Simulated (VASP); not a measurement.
Crystal: ScS.

```
Sc S
1.0
     0.00000    2.58300    2.58300
     2.58300    0.00000    2.58300
     2.58300    2.58300    0.00000
Sc S
1 1
Direct
  0.50000 0.50000 0.50000
  0.00000 0.00000 0.00000
```

| Property | Result |
| --- | --- |
| Program | VASP 6.6.1 |
| Task | relaxation of cell and atoms |
| Functional | BEEF-vdW |
| Potentials or basis | VASP PAW PBE potentials, release 64 (Sc_sv, S) |
| Cutoff | 600 eV |
| k mesh | 9 × 9 × 9 |
| Occupations | fermi-dirac, width 0.05 eV |
| Spin | no spin polarisation |

At the start: pressure 3.9 GPa; volume 17.23 Å³/atom.

Problem. Where does the relaxation end?

Solution. Over 3 steps the energy falls by 7.9 meV/atom and the volume is 17.90 Å³/atom (+3.9 %); space group Fm-3m (No. 225, to 0.05 Å).

Step by step:
| step | energy change (eV) | largest force (eV/Å) | pressure (GPa) | volume (Å³) |
| --- | --- | --- | --- | --- |
| 1 | 0.0000 | 0.0000 | 3.91 | 34.47 |
| 2 | -0.0105 | 0.0000 | -2.00 | 36.61 |
| 3 | -0.0157 | 0.0000 | 0.00 | 35.80 |

Final structure:
```
Sc S
1.0
     0.00000    2.61590    2.61590
     2.61590    0.00000    2.61590
     2.61590    2.61590    0.00000
Sc S
1 1
Direct
  0.50000 0.50000 0.50000
  0.00000 0.00000 0.00000
```

Caveat: the PAW data sets were made with another functional, which shifts forces and pressure a little.

Timing: the BEEF-vdW cell relaxation behind this (2 atoms in its input) took 2 min of wall time on one MPI rank of Intel Xeon Platinum 8559C (Emerald Rapids). Launch command: `mpirun -np 1 vasp_std > vasp.out`. The host was shared with other jobs, which can slow a run.
